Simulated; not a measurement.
ZnNi: the effect of fixed moment

Crystal: ZnNi.

```
CELL_PARAMETERS angstrom
2.90830 0.00000 0.00000
0.00000 2.90830 0.00000
0.00000 0.00000 2.90830
ATOMIC_POSITIONS crystal
Zn 0.50000 0.50000 0.50000
Ni 0.00000 0.00000 0.00000
```

Alike in all runs:

* Program: an electronic-structure code
* Task: single point
* Functional: PBE
* Potentials or basis: built-in PAW
* Cutoff: 420 eV (not typed: the program's choice for these potentials)
* k mesh: 8 × 8 × 8
* Occupations: fermi-dirac, width 0.05 eV

```csv
fixed moment,spin,starting moments,energy over the lowest run (meV/atom),pressure (GPa)
0,"collinear spin, program default start",-,0.0,-2.5
0.2,"collinear spin, ferromagnetic start","[0.0, 0.2] μB",0.3,-2.5
0.5,"collinear spin, ferromagnetic start","[0.0, 0.5] μB",36.2,-1.6
0.8,"collinear spin, ferromagnetic start","[0.0, 0.8] μB",113.6,0.1
1,"collinear spin, ferromagnetic start","[0.0, 1.0] μB",178.9,1.3
1.2,"collinear spin, ferromagnetic start","[0.0, 1.2] μB",?,?
1.5,"collinear spin, ferromagnetic start","[0.0, 1.5] μB",468.6,5.3
2,"collinear spin, ferromagnetic start","[0.0, 2.0] μB",933.2,12.2
```

**Question.** What does the run with fixed moment 1.2 give?

**Answer.** Energy over the lowest run 266.8 meV/atom; pressure 2.6 GPa.

Worked out: A parabola through the other rows of the energy over the lowest run, of slope 571 meV/atom per unit of fixed moment there, gives 287.5 meV/atom, against the run's 266.8. A parabola through the other rows of the pressure, of slope 8.72 GPa per unit of fixed moment there, gives 2.8 GPa, against the run's 2.6.

Caveats: the total moment is fixed, so each spin has its own Fermi level; the thresholds are loose for stress.

Timing: 8 timed runs behind this (PBE single point; inputs of 2 atoms) took 0.76 to 1.9 s of wall time each (median 1.5 s), on 2 threads of Arm Neoverse V2. Launch command: `dft run input.yaml --threads 2 --pin off --max-ram 5632MiB --backend cpu --events-out ev --progress --plain --runs-dir out`. The hosts were shared, and the program was a development build.
